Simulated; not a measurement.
# GaP: B on a P site, part 2 of 4

Aim: put B on a P site into a supercell of GaP, relax it, and see where its spin, its levels and any extra charge sit.

DFT PBE, scalar-relativistic, plane waves, PAW. The steps go on from the part before.

## 4. The neutral defect

File input.yaml:

```yaml
crystal:
  lattice:
    - [0.0, 8.17575, 8.17575]
    - [8.17575, 0.0, 8.17575]
    - [8.17575, 8.17575, 0.0]
  atoms:
    - { symbol: Ga, position: [0.0099924824, 0.0056626412, 0.0102317591], spin: 0.2 }
    - { symbol: Ga, position: [0.0103454764, 0.0053656044, 0.3072625672], spin: 0.2 }
    - { symbol: Ga, position: [0.0002967466, 0.0004299737, 0.6663194818] }
    - { symbol: Ga, position: [0.0090480716, 0.3067631725, 0.0085005885], spin: 0.2 }
    - { symbol: Ga, position: [0.0013549642, 0.3324618715, 0.3317229012] }
    - { symbol: Ga, position: [0.0013580678, 0.3325631898, 0.6676063066] }
    - { symbol: Ga, position: [0.0003275655, 0.6664898278, 0.0003448285] }
    - { symbol: Ga, position: [0.0018069988, 0.6654967468, 0.3330481565] }
    - { symbol: Ga, position: [0.0003125596, 0.6665113177, 0.6662195187] }
    - { symbol: Ga, position: [0.3073935281, 0.0057891758, 0.0101349092], spin: 0.2 }
    - { symbol: Ga, position: [0.3326030108, 0.0005673715, 0.3326896289] }
    - { symbol: Ga, position: [0.3325997072, 0.0005810471, 0.6675662985] }
    - { symbol: Ga, position: [0.3317931792, 0.3326144551, 0.0013027447] }
    - { symbol: Ga, position: [0.333689681, 0.3323241055, 0.3336641] }
    - { symbol: Ga, position: [0.3318417143, 0.3325837354, 0.6675932531] }
    - { symbol: Ga, position: [0.3329498114, 0.6656625277, 0.0018332494] }
    - { symbol: Ga, position: [0.3329764691, 0.6655433067, 0.3329815931] }
    - { symbol: Ga, position: [0.3336769716, 0.6665531699, 0.6665695402] }
    - { symbol: Ga, position: [0.6663277413, 0.0003928642, 0.000298749] }
    - { symbol: Ga, position: [0.6674527546, 0.0005322671, 0.3327511415] }
    - { symbol: Ga, position: [0.6663246637, 0.0004032636, 0.666331709] }
    - { symbol: Ga, position: [0.6676454748, 0.3325872795, 0.0013207409] }
    - { symbol: Ga, position: [0.6677971318, 0.3324274649, 0.3317732449] }
    - { symbol: Ga, position: [0.6663257799, 0.3343954753, 0.6663019282] }
    - { symbol: Ga, position: [0.6661967543, 0.6664695302, 0.0003532718] }
    - { symbol: Ga, position: [0.6665407736, 0.6664966781, 0.3337306057] }
    - { symbol: Ga, position: [0.666534429, 0.6665302479, 0.666597499] }
    - { symbol: B, position: [0.0815394908, 0.0883279737, 0.0819310897], spin: 0.19 }
    - { symbol: P, position: [0.0826386676, 0.0830313386, 0.4138795425], spin: 0.06 }
    - { symbol: P, position: [0.08263512, 0.083128291, 0.7538358686], spin: 0.06 }
    - { symbol: P, position: [0.0818262558, 0.4171288587, 0.0817772375] }
    - { symbol: P, position: [0.083585315, 0.4156545505, 0.4169656451] }
    - { symbol: P, position: [0.081829904, 0.4172153897, 0.7524625452] }
    - { symbol: P, position: [0.0829232599, 0.7531258193, 0.0830495824] }
    - { symbol: P, position: [0.0829289841, 0.7529588908, 0.4144742183] }
    - { symbol: P, position: [0.0831351204, 0.7511954963, 0.7495648413] }
    - { symbol: P, position: [0.4138191741, 0.0831502605, 0.082708687], spin: 0.06 }
    - { symbol: P, position: [0.4168652538, 0.082587627, 0.4169854152] }
    - { symbol: P, position: [0.4137486143, 0.083144329, 0.7538082752], spin: 0.06 }
    - { symbol: P, position: [0.4169813714, 0.4157909076, 0.0835699462] }
    - { symbol: P, position: [0.4171066624, 0.4156865609, 0.4169671209] }
    - { symbol: P, position: [0.4160259547, 0.4167245984, 0.7502806352] }
    - { symbol: P, position: [0.4142392871, 0.7531829728, 0.0829964759] }
    - { symbol: P, position: [0.4162740956, 0.7500329705, 0.4163185476] }
    - { symbol: P, position: [0.4162714012, 0.7500578799, 0.7507203588] }
    - { symbol: P, position: [0.7536426634, 0.0831179121, 0.0827656349], spin: 0.06 }
    - { symbol: P, position: [0.7537558605, 0.0830072584, 0.4139063259], spin: 0.06 }
    - { symbol: P, position: [0.7495984681, 0.0844739508, 0.7496533074] }
    - { symbol: P, position: [0.7525936915, 0.4170857675, 0.081815929] }
    - { symbol: P, position: [0.7503205484, 0.4166632147, 0.41601802] }
    - { symbol: P, position: [0.7503101825, 0.416695313, 0.7503052808] }
    - { symbol: P, position: [0.7494848559, 0.7511437705, 0.0832119444] }
    - { symbol: P, position: [0.7506640229, 0.7499977816, 0.4163554197] }
    - { symbol: P, position: [0.7494351447, 0.7511763312, 0.7495742475] }
magnetization:
  spin_polarized: true
basis:
  ecutwfc: 420
  fft_grid_basis: typed
kpoints:
  mp_grid: { grid: [1, 1, 1] }
hamiltonian:
  xc: pbe
  pseudopotentials: { kind: paw }
scf:
  occupations: { method: gaussian, width: 0.05 }
output:
  forces: true
  stress: false
  eigenvalues: true
  bader: true
  write_density: true
  volumetric_format: npy
  populations: true
```

Run with:

```sh
dft run input.yaml --threads 8 --pin off --max-ram 16384MiB --backend cpu --events-out ev --progress --plain --runs-dir out
```

Standard output:

```text
Warning: RAYON_NUM_THREADS=8 ignored (pool sized by the plan → 8); use --threads N
[... 10 set-up lines as earlier in the session ...]
Crystal: 54 atoms, lattice volume = 1092.981 Å³
Basis set: ecut = 420 eV, 21331 PW (Γ), exchange–correlation on 160×160×160 points (8 copies of the dense FFT grid, shifted against one another)
Bands: 297, of which v1, the nominal top of the filled ones, is band 242 counted from 1 (241 counted from 0)
[... 2 set-up lines as earlier in the session ...]
Magnetic group: BNS 1.1 (UNI 1), of the structure as read, at distance tolerance 1.0e-4 Å
k-points: 1
[... 8 set-up lines as earlier in the session ...]
Starting moments: Σ|m| = 1.35 μB on 11 of 54 sites
[... 2 set-up lines as earlier in the session ...]
SCF iter   1: F=—  HF=-121961.893773 eV  |F-HF|=—  |Δ(HF+E_count)|=         —  Δρ=2.64e-2 (↑2.62e-2 ↓2.64e-2)  dr2=4.02e1  dr2_m=3.20e-1  M=0.599 μB ∫|m|=0.630 μB  β_m=0.30  ethr=3.10e-3  ⟨swp⟩=7.0  Hψ=2432  notcnv=0
preconditioner: auto → Kerker (q_TF=auto, 2.382 Å⁻¹)  [metal: Δε(μ)=0.023 eV  Ē_g=13.079 eV  σ=0.050 eV  W_gap=0.25  n_scr=258 (ndim 8)  ℏωp=24.7 eV  f_vac=0.000  D(μ)=47.62/eV (n_scr^D=410)]
spin=Collinear: Kerker preconditioning applied to the charge; magnetization (m = ρ↑ − ρ↓) channel mixes plain (no charge-response kernel on spin).
SCF iter   2: F=—  HF=-121956.443502 eV  |F-HF|=—  |Δ(HF+E_count)|=    5.45e0  Δρ=1.97e-2 (↑1.95e-2 ↓1.97e-2)  dr2=2.10e1  dr2_m=1.58e-1  M=0.685 μB ∫|m|=0.708 μB  β_m=0.30  ethr=3.10e-3  ⟨swp⟩=3.0  Hψ=880  notcnv=0  defer=78
SCF iter   3: F=—  HF=-121951.879198 eV  |F-HF|=—  |Δ(HF+E_count)|=    4.56e0  Δρ=6.42e-3 (↑6.16e-3 ↓6.42e-3)  dr2=1.70e0  dr2_m=7.93e-2  M=0.950 μB ∫|m|=0.974 μB  β_m=0.30  ethr=3.10e-3  ⟨swp⟩=5.0  Hψ=790  notcnv=0  defer=78
[... 8 lines left out ...]
spin-set hold released at iteration 10 (site moments contracting): the magnetisation degrees of freedom join the quasi-Newton model from the next iteration; the mixer history was flushed
[... 2 lines left out ...]
spin=Collinear: Resta preconditioning applied to the charge; magnetization (m = ρ↑ − ρ↓) channel mixes plain (no charge-response kernel on spin).
[... 5 lines left out ...]
SCF iter  17: F=—  HF=-121951.940684 eV  |F-HF|=—  |Δ(HF+E_count)|=   3.54e-7  Δρ=8.92e-7 (↑7.68e-7 ↓8.92e-7)  dr2=1.48e-8  dr2_m=4.87e-9  M=1.984 μB ∫|m|=2.119 μB  β_m=0.87  ethr=2.07e-11  ⟨swp⟩=15.0  Hψ=2854  notcnv=0
SCF iter  18: F=—  HF=-121951.940684 eV  |F-HF|=—  |Δ(HF+E_count)|=   2.41e-8  Δρ=4.49e-7 (↑4.01e-7 ↓4.49e-7)  dr2=3.83e-9  dr2_m=1.20e-9  M=1.983 μB ∫|m|=2.119 μB  β_m=0.88  ethr=3.05e-12  ⟨swp⟩=3.0  Hψ=1570  notcnv=0
SCF iter  19: F=-121951.940684 eV  HF=-121951.940684 eV  |F-HF|=1.11e-9  |Δ(HF+E_count)|=   4.83e-9  Δρ=1.50e-7 (↑1.36e-7 ↓1.50e-7)  dr2=8.71e-10  dr2_m=1.19e-11  M=1.983 μB ∫|m|=2.119 μB  ethr=1.00e-12  ⟨swp⟩=3.0  Hψ=1570  notcnv=0
SCF 1 converged in 19 iterations: F = -121951.940684 eV  dr2 = 8.71e-10
SCF converged after 19 iterations
Magnetization: 1.9835 μB (242.9917 up, 241.0083 down)
Absolute magnetization: 2.1237 μB (∫|ρ↑−ρ↓|, with the PAW one-centre terms)
Spin contamination: 0.0032 ħ² per cell (⟨S²⟩ above its minimum at these occupations)
Per-site moments (μB) at R_I (Å): [(0.021922763807831674, 0.8802760105009615), (0.020877865442548826, 0.878090368107445), (0.007630098027777272, 0.9705754044250531), (0.0024190812929342853, 0.8506394253807114), (0.0009016646002358122, 0.9714117504341062), (0.0009347968367097307, 0.971440153432303), (0.004940707921015649, 0.9711636850133004), (0.001235195696713476, 0.9729614098436651), (0.004737602255007877, 0.9709010482575946), (0.021894304301452894, 0.8800366727777061), (0.0011463551743566712, 0.9735001644889515), (0.001140938985354316, 0.9734582635537192), (0.0009324841837725435, 0.9715432721654934), (0.00010734627997859956, 0.9725298399811522), (0.0009395854931155476, 0.9714566142469315), (0.0012252433088668863, 0.9730772301680659), (0.0012361342924599066, 0.9730191014276639), (0.0010797656246336479, 0.9728959559217378), (0.007677610255862998, 0.9706320468780879), (0.0011474585842223405, 0.9733797177645043), (0.0076115857968102624, 0.9705458997147798), (0.0009296257675980863, 0.9715614348986), (0.0009029779863120452, 0.9713698110752358), (0.000907018030857474, 0.9732504070580023), (0.004947451711240248, 0.9712500960413744), (0.0010736059010122985, 0.9729160594170788), (0.001079375678834686, 0.9729207353067214), (0.19090939060817588, 0.8506394253807114), (0.05768513414103709, 0.9714117504341062), (0.05721145431224128, 0.971440153432303), (0.042749807006927265, 0.9711636850133004), (0.028623192956404996, 0.9729614098436651), (0.040852614272789314, 0.9709010482575946), (0.032828747222649154, 0.9737122031474055), (0.031497406898497074, 0.9737450491152424), (0.017555119376400127, 0.9705754044250531), (0.05748017792204368, 0.9715432721654934), (0.03288732505350532, 0.9725298399811522), (0.05708613720105395, 0.9714566142469315), (0.028771216984433776, 0.9730772301680659), (0.028630600085596637, 0.9730191014276639), (0.012478197192529522, 0.9728959559217378), (0.03288556735986378, 0.9736057418740781), (0.011893307968903455, 0.9745407008981246), (0.011850176020823864, 0.9745365181731216), (0.05747625292501548, 0.9715614348986), (0.05756888186003428, 0.9713698110752358), (0.02035154255501399, 0.9732504070580023), (0.04286449526358053, 0.9712500960413744), (0.01248736962593326, 0.9729160594170788), (0.012481173971668378, 0.9729207353067214), (0.01767520311116898, 0.9706320468780879), (0.011898937166590205, 0.9745051567600914), (0.01756999117279563, 0.9705458997147798)]
Free energy (F): -121951.940684 eV
Harris-Foulkes:  -121951.940684 eV  (|F-HF|=1.11e-9)
Internal energy: -121951.932195 eV  (E = F + TS)
E sigma→0 (E₀):  -121951.936440 eV
Entropy (-TS):   -0.008489 eV (-0.157 meV/atom)
Fermi energy:    7.303080 eV
--- Per-component energies (eV) ---
  E_band       = -1582.051789
  E_kinetic    = 5030.535203
  E_local      = -59522.894289  (includes V_loc(G=0)·N_el)
  E_nonlocal   = 12377.907347
  E_hartree    = 27531.039359
  E_xc         = -3498.034581
  E_vxc        = -3186.853562  (∫ρ·V_xc dr)
  E_paw        = -68605.241386  (= ΣΔE_a)
  E_vpaw       = -11342.818002  (= ΣTr[D̂ρ^β])
  E_aug_tail   = -0.002899  (compensation charges beyond the density's cutoff)
  E_ewald      = -35265.240949
  E_smearing   = -0.008489  (= −TS)
  E_closure    = 0.000000  (closes the sum)
  Σ components = -121951.940684   (vs F -121951.940684, Δ=0.00e0)
--- Forces (eV/Å), atoms counted from 1 ---
  atom   1  Ga     0.00327291     0.00335768     0.00506947
  atom   2  Ga     0.00428976     0.00112981    -0.00282774
  atom   3  Ga    -0.00015902     0.00001599    -0.00088701
  atom   4  Ga     0.00332813    -0.00066368     0.00034842
  atom   5  Ga    -0.00010857     0.00011489    -0.00212128
  atom   6  Ga    -0.00079649    -0.00101321    -0.00218428
  atom   7  Ga     0.00013464     0.00069996    -0.00024623
  atom   8  Ga    -0.00124087    -0.00143933    -0.00002039
  atom   9  Ga    -0.00047117    -0.00087593    -0.00094084
  atom  10  Ga     0.00036045     0.00079181    -0.00332628
  atom  11  Ga    -0.00050930    -0.00023073    -0.00029075
  atom  12  Ga    -0.00094808    -0.00120447     0.00000486
  atom  13  Ga    -0.00223117    -0.00007464    -0.00086528
  atom  14  Ga    -0.00177945    -0.00014885    -0.00172439
  atom  15  Ga    -0.00068825    -0.00013418    -0.00168230
  atom  16  Ga    -0.00072204    -0.00115964    -0.00232043
  atom  17  Ga    -0.00033103    -0.00036242    -0.00100668
  atom  18  Ga    -0.00039267    -0.00074643    -0.00082462
  atom  19  Ga    -0.00034109     0.00026384    -0.00058642
  atom  20  Ga    -0.00153794    -0.00191721    -0.00091746
  atom  21  Ga     0.00026430    -0.00128467    -0.00182405
  atom  22  Ga    -0.00189591    -0.00029918    -0.00160494
  atom  23  Ga    -0.00038097    -0.00128601    -0.00033771
  atom  24  Ga    -0.00041605    -0.00011778    -0.00052008
  atom  25  Ga    -0.00039413    -0.00065005    -0.00209638
  atom  26  Ga    -0.00080064    -0.00073334    -0.00044628
  atom  27  Ga    -0.00073759    -0.00003213    -0.00086955
  atom  28  B     -0.01051427     0.00021197    -0.00357037
  atom  29  P      0.00059400     0.00141810     0.00205185
  atom  30  P     -0.00151751    -0.00170458     0.00093561
  atom  31  P     -0.00066110    -0.00159171    -0.00026383
  atom  32  P      0.00083619     0.00205976    -0.00033181
  atom  33  P      0.00176600     0.00125021     0.00062793
  atom  34  P      0.00105089     0.00047234     0.00120538
  atom  35  P     -0.00061310    -0.00112271     0.00374911
  atom  36  P     -0.00020045     0.00044822     0.00146198
  atom  37  P      0.00256001     0.00170123     0.00149288
  atom  38  P      0.00123834    -0.00026672     0.00157103
  atom  39  P     -0.00251190    -0.00103171     0.00367428
  atom  40  P     -0.00016530     0.00200594     0.00096331
  atom  41  P     -0.00040576     0.00091107     0.00022425
  atom  42  P      0.00105002     0.00102623     0.00108306
  atom  43  P      0.00285439    -0.00079232     0.00111026
  atom  44  P      0.00123057     0.00101603     0.00124682
  atom  45  P      0.00066170     0.00021459     0.00101768
  atom  46  P      0.00182359    -0.00235988    -0.00210088
  atom  47  P      0.00101602     0.00031148    -0.00004886
  atom  48  P      0.00109400     0.00097801     0.00170954
  atom  49  P      0.00078043     0.00058102     0.00332135
  atom  50  P      0.00095320     0.00091517     0.00090458
  atom  51  P      0.00041006    -0.00013531     0.00085890
  atom  52  P      0.00142617     0.00067100     0.00057223
  atom  53  P      0.00106760     0.00008477     0.00094986
  atom  54  P     -0.00058949     0.00072629     0.00063393
  max |Σ_I F_I| component: 2.10e-6 eV/Å
--- Band table (eV) ---
[... 2 lines left out ...]
--- Löwdin populations: 54 sites ---
  site symbol       q [e]    m [muB]
     0     Ga     12.8169     0.0449
     1     Ga     12.8170     0.0420
     2     Ga     12.9019     0.0086
     3     Ga     12.8288    -0.0139
     4     Ga     12.9074    -0.0053
     5     Ga     12.9074    -0.0051
     6     Ga     12.9026     0.0052
     7     Ga     12.9069    -0.0033
     8     Ga     12.9026     0.0050
     9     Ga     12.8168     0.0448
    10     Ga     12.9086    -0.0060
    11     Ga     12.9085    -0.0059
    12     Ga     12.9075    -0.0052
    13     Ga     12.9034    -0.0052
    14     Ga     12.9074    -0.0051
    15     Ga     12.9069    -0.0034
    16     Ga     12.9069    -0.0033
    17     Ga     12.9050    -0.0007
    18     Ga     12.9018     0.0087
    19     Ga     12.9086    -0.0060
    20     Ga     12.9019     0.0086
    21     Ga     12.9075    -0.0052
    22     Ga     12.9074    -0.0053
    23     Ga     12.9055    -0.0011
    24     Ga     12.9026     0.0052
    25     Ga     12.9050    -0.0008
    26     Ga     12.9050    -0.0008
    27      B      3.6547     0.3808
    28      P      5.0327     0.1026
    29      P      5.0329     0.1016
    30      P      5.0372     0.0784
    31      P      5.0339     0.0527
    32      P      5.0378     0.0749
    33      P      5.0427     0.0563
    34      P      5.0431     0.0540
    35      P      5.0383     0.0302
    36      P      5.0327     0.1021
    37      P      5.0316     0.0607
    38      P      5.0329     0.1014
    39      P      5.0338     0.0530
    40      P      5.0339     0.0527
    41      P      5.0429     0.0225
    42      P      5.0427     0.0565
    43      P      5.0436     0.0213
    44      P      5.0436     0.0213
    45      P      5.0327     0.1020
    46      P      5.0328     0.1024
    47      P      5.0374     0.0343
    48      P      5.0372     0.0786
    49      P      5.0429     0.0225
    50      P      5.0429     0.0225
    51      P      5.0383     0.0304
    52      P      5.0436     0.0213
    53      P      5.0383     0.0302
  spilling = 0.002593 (of n_electrons = 484.000000)
--- Bader charges: 54 sites ---
  site symbol  charge [e]  shift [e]    m [muB]
     0     Ga      0.7927     0.0006     0.0610
     1     Ga      0.7921     0.0006     0.0583
     2     Ga      0.9037     0.0017     0.0118
     3     Ga      0.7810     0.0009     0.0048
     4     Ga      0.9050     0.0020     0.0006
     5     Ga      0.9049     0.0020     0.0006
     6     Ga      0.9087     0.0018     0.0071
     7     Ga      0.9054     0.0019     0.0011
     8     Ga      0.9092     0.0018     0.0068
     9     Ga      0.7927     0.0006     0.0610
    10     Ga      0.9027     0.0019     0.0007
    11     Ga      0.9029     0.0020     0.0007
    12     Ga      0.9048     0.0020     0.0006
    13     Ga      0.9107     0.0020    -0.0007
    14     Ga      0.9049     0.0020     0.0007
    15     Ga      0.9054     0.0019     0.0011
    16     Ga      0.9054     0.0019     0.0011
    17     Ga      0.9121     0.0020     0.0012
    18     Ga      0.9037     0.0017     0.0119
    19     Ga      0.9027     0.0019     0.0007
    20     Ga      0.9037     0.0017     0.0118
    21     Ga      0.9048     0.0020     0.0006
    22     Ga      0.9050     0.0020     0.0006
    23     Ga      0.9125     0.0020     0.0009
    24     Ga      0.9087     0.0018     0.0072
    25     Ga      0.9121     0.0020     0.0012
    26     Ga      0.9121     0.0020     0.0012
    27      B     -0.6635     0.0007     0.3303
    28      P     -0.8850     0.0016     0.0979
    29      P     -0.8853     0.0016     0.0971
    30      P     -0.8943     0.0017     0.0723
    31      P     -0.8966     0.0019     0.0473
    32      P     -0.8955     0.0017     0.0690
    33      P     -0.9017     0.0017     0.0549
    34      P     -0.9025     0.0017     0.0526
    35      P     -0.9026     0.0020     0.0291
    36      P     -0.8852     0.0016     0.0975
    37      P     -0.8936     0.0019     0.0545
    38      P     -0.8854     0.0016     0.0969
    39      P     -0.8965     0.0019     0.0475
    40      P     -0.8967     0.0019     0.0473
    41      P     -0.9087     0.0020     0.0204
    42      P     -0.9016     0.0017     0.0550
    43      P     -0.9092     0.0020     0.0195
    44      P     -0.9092     0.0020     0.0194
    45      P     -0.8852     0.0016     0.0975
    46      P     -0.8851     0.0016     0.0977
    47      P     -0.9003     0.0019     0.0336
    48      P     -0.8942     0.0017     0.0724
    49      P     -0.9087     0.0020     0.0204
    50      P     -0.9087     0.0020     0.0204
    51      P     -0.9025     0.0020     0.0293
    52      P     -0.9092     0.0020     0.0195
    53      P     -0.9026     0.0020     0.0292
  estimated error of the sums over rays = 5.5e-4 e
```

Wall time 63 s (8 threads of AMD EPYC 9R45 (Zen 5), shared host); peak memory 2.3 GiB.

Spin density, up less down.

Spin density, up less down in a lattice plane of the grid's cell (edges 11.56 and 11.56 Å, at 0.083 of the third edge), which holds B and P.

Ten even steps from ' ' (-1.85 × 10⁻³ e/Å³) to '@' (106.40 × 10⁻³ e/Å³):
```
    ........                                    
                                                
..::..          ..::..                          
  ::::..        ::::..                          
....  ....      ....  ....                      
  ::::....        ....::::..                    
    ....              ......                    
                                                
                                ..              
..::::            ..            ::::..          
    ..::        ....  ..        ..::            
..::  ....        ..    ..        ..  ..::      
  ::::....          ......          ..::::..    
                                                
....                                          ..
====::                                        ..
++@@##::        ........        ........      ..
++@@++%%--..    ::..  ::..      ::::  ::..    ..
==%%%%@@##--..  ..--....::..    ..::....--..  ..
..--++++==--..    ....  ....      ..    ....    
```
Columns run along the first of these edges and rows up along the second, over one cell in 24 and 20 even steps from the bottom left corner. Atoms in the plane (fractional): B at (0.08, 0.08), P at (0.08, 0.41), P at (0.08, 0.75), P at (0.41, 0.08), P at (0.42, 0.42), P at (0.41, 0.75), P at (0.75, 0.08), P at (0.75, 0.41), P at (0.75, 0.75).

> What does the spin density show?

- The supercell carries 2.0 μB.
- The unpaired spin is partly localised: about 25 % lies on the atoms within 3.2 Å of the site, which are 10 % of all atoms; the largest shares are on the B atom at the site (15 %).

Density of the defect cell less that of the perfect one in a lattice plane of the grid's cell (edges 11.56 and 11.56 Å, at 0.083 of the third edge), which holds B and P.

Ten even steps from ' ' (-200.48 × 10⁻³ e/Å³) to '@' (429.91 × 10⁻³ e/Å³):
```
==++--::::--==**  ::::----------------------::  
::----------------::::::----------------------::
----------------------::----------------------::
--::::------------::::--------------------------
------------------::----------------------------
::::----::--------::----::::--------------------
--::::::::----------::::::::--------------------
------------------------------------------------
::::----------------------------::::------------
--::::::----------------------::::::------------
------::::--------------------::::------::::::::
::::::--::----------------------::----::--::..::
::----------------------------------------::::  
==--------------------------------------------==
@@++------------------------------------------++
::::--------------------------------------------
      ..::----------::::------::::------------::
  ++##::..--------::----::----::::----::------::
::  ++++  ::==------::--::::----::::--::------==
@@--      ::@@**..::------::------::----::::::**
```
Columns run along the first of these edges and rows up along the second, over one cell in 24 and 20 even steps from the bottom left corner. Atoms in the plane (fractional): B at (0.08, 0.08), P at (0.08, 0.41), P at (0.08, 0.75), P at (0.41, 0.08), P at (0.42, 0.42), P at (0.41, 0.75), P at (0.75, 0.08), P at (0.75, 0.41), P at (0.75, 0.75).

(Continued in part 3 of 4.)
